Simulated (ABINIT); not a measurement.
## ZrO2 in ABINIT: the effect of functional

The system is ZrO2.

```xyz
12
Lattice="5.2600 0.0000 0.0000 0.0000 5.0680 0.0000 0.0000 0.0000 5.0770" Properties=species:S:1:pos:R:3 pbc="T T T"
Zr    2.7878    3.7148    1.2692
Zr    2.4722    1.3532    3.8077
Zr    0.1578    1.3532    1.2692
Zr    5.1022    3.7148    3.8077
O     3.8345    2.3465    2.5385
O     1.4255    2.7215    0.0000
O     1.2045    2.7215    2.5385
O     4.0555    2.3465    0.0000
O     4.5289    4.7234    2.0003
O     0.7311    0.3446    4.5388
O     1.8989    0.3446    2.0003
O     3.3611    4.7234    4.5388
```

Measurements of this composition are mostly on another form, of space group No. 14.

Alike in all runs:

- Program: ABINIT 10.8.3 (patched build)
- Task: band structure
- Cutoff: 626 eV
- k mesh: 3 × 3 × 3
- Occupations: fermi-dirac, width 0.05 eV
- Spin: no spin polarisation

| functional | potentials or basis | gap on the mesh (eV) | pressure (GPa) | largest force (eV/Å) |
| --- | --- | --- | --- | --- |
| PBE | JTH PAW PBE v2.0 | ? | ? | ? |
| LDA | JTH PAW LDA v2.0 | 3.81 | -7.0 | 0.22 |
| PBEsol | JTH PAW PBE v2.0 | 3.85 | -1.4 | 0.22 |

Q: What does the run with functional PBE give?

A: gap on the mesh 3.92 eV; pressure 5.5 GPa; largest force 0.24 eV/Å.

Caveats: the PAW data sets were made with another functional, which shifts forces and pressure a little (some runs).

A k mesh can miss the band edges.

Wall-clock times with 12 atoms in the input: LDA band structure, 11 min; PBE band structure, 12 min; PBEsol band structure, 12 min. They ran on one thread of Arm Neoverse V1. Launch command: `abinit run.abi > log 2>&1`. The times give a sense of scale, and aren't a controlled comparison. The hosts were shared, so the times are rough.
